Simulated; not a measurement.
# Compressing BaAu2

The calculation used DFT PBEsol, scalar-relativistic, plane waves, PAW. Settings: 420 eV cutoff, 12×12×10 k-mesh, Gaussian smearing of 0.10 eV, no spin polarisation.

Reference structure (relaxed):

```yaml
crystal:
  lattice:
    - [4.78378, 0.00000, 0.00000]
    - [-2.39189, 4.14288, 0.00000]
    - [0.00000, 0.00000, 4.10890]
  atoms:
    - { symbol: Ba, position: [0.00000, 0.00000, 0.00000] }
    - { symbol: Au, position: [0.33333, 0.66667, 0.50000] }
    - { symbol: Au, position: [0.66667, 0.33333, 0.50000] }
```

Cell and atoms are relaxed at each pressure within the symmetry of the start, at zero temperature, so transitions that lower the symmetry aren't seen. The k-mesh given is that at zero pressure and may differ at others. a, b and c are the lengths of the cell vectors above.

Spin–orbit coupling is left out, which can shift energies with elements as heavy as these.

Pressures computed: -3, 3, 8, 15, 30, 60 GPa.

(1) At which pressure does the cell have a = 4.747, b = 4.747 and c = 3.297 Å?

Answers

(1) About 15 GPa, where V/V0 = 0.790.

Cost: 7 of the runs behind this (inputs of 3 atoms) took 65 to 90 s of wall time each (median 79 s), on one thread of Arm Neoverse V2. Of these: PBEsol cell relaxation, 65 s. The hosts were shared, and the program was a development build.
